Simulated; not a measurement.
# AgB₂ at several levels of theory

One geometry, relaxed with PBE, and single points on it; plane waves with PAW potentials, scalar-relativistic unless the row names spin-orbit coupling. No spin polarisation. Meshes are on the primitive cell of 3 atoms. Gaps are the least over mesh and band path; pressure is positive in compression. Smearing is Gaussian, 0.10 eV.

```yaml
crystal:
  lattice:
    - [3.02230, 0.00000, 0.00000]
    - [-1.51115, 2.61739, 0.00000]
    - [0.00000, 0.00000, 4.05805]
  atoms:
    - { symbol: Ag, position: [0.00000, 0.00000, 0.00000] }
    - { symbol: B, position: [0.33333, 0.66667, 0.50000] }
    - { symbol: B, position: [0.66667, 0.33333, 0.50000] }
```

| level | cutoff (eV) | k mesh | gap (eV) | pressure (GPa) | rough cost with bands (core-min) |
| --- | --- | --- | --- | --- | --- |
| PBE | 420 | 18×18×10 | 0 | 0.0 | 0.6 |
| r2SCAN | 500 | 18×18×10 | 0 | -0.9 | 0.9 |
| PBE with spin-orbit coupling | 420 | 18×18×10 | 0 | -0.1 | 1.2 |
| LDA | 420 | 18×18×10 | 0 | -9.6 | 0.6 |